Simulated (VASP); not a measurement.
Runs of VASP 6.6.1 on TiPbO3. The structure is cubic, space group Pm-3m (No. 221). The conventional cell has a = 3.969 Å, b = 3.969 Å, c = 3.969 Å, α = 90.00°, β = 90.00°, γ = 90.00°. Around Pb (site symmetry m-3m) lie 12 O at 2.81 Å. Around Ti (site symmetry m-3m) lie 6 O at 1.98 Å. Around O (site symmetry 4/mmm) lie 2 Ti at 1.98 Å. Measurements of this composition are mostly on another form, of space group No. 99.

```csv
task,level,spin,cell,k mesh,cutoff (eV),gap on the mesh (eV),pressure (GPa),relaxed volume (Å³/atom)
band structure,RPBE,off,as given,7 × 7 × 7,520,1.86,4.2,-
relaxation of cell and atoms,BLYP,off,relaxed,7 × 7 × 7,600,1.86,-0.1,12.92
band structure,BLYP,off,as given,7 × 7 × 7,520,1.85,5.6,-
relaxation of cell and atoms,RPBE,off,relaxed,7 × 7 × 7,600,(b),0.0,(c)
band structure,revPBE,off,as given,7 × 7 × 7,520,1.85,(a),-
band structure,PW91,off,as given,7 × 7 × 7,520,1.80,-,-
relaxation of cell and atoms,revPBE,off,relaxed,7 × 7 × 7,600,1.86,0.0,12.72
```

Alike in all rows: potentials or basis VASP PAW PBE potentials, release 64 (Pb_d, Ti_sv, O); smearing fermi-dirac 0.05 eV.

Question: Fill in the values left out.

Answer: (a) 3.0; (b) 1.87; (c) 12.81.

Caveats: the PAW data sets were made with another functional, which shifts forces and pressure a little; spin-orbit coupling is left out, which as a rule narrows the gap of such compounds by several tenths of an eV; the mesh misses the band edges, which the band path finds closer together (some runs); an odd mesh through Γ misses points on the zone boundary, where band edges often lie (some runs).

A k mesh can miss the band edges, and the runs leave out spin-orbit coupling on Pb.

Runs at the PBE level aren't shown here.

Wall time of the runs with 5 atoms in the input: RPBE cell relaxation, 64 s; PW91 band structure, 95 s; BLYP cell relaxation, 1.9 min; RPBE band structure, 2.1 min; BLYP band structure, 2.2 min; revPBE band structure, 2.9 min; revPBE cell relaxation, 3.8 min. They ran on one MPI rank of Intel Xeon Platinum 8488C (Sapphire Rapids). Launch command: `mpirun -np 1 vasp_std > vasp.out`. This isn't a like-for-like benchmark. The hosts were shared with other jobs, which can slow a run.
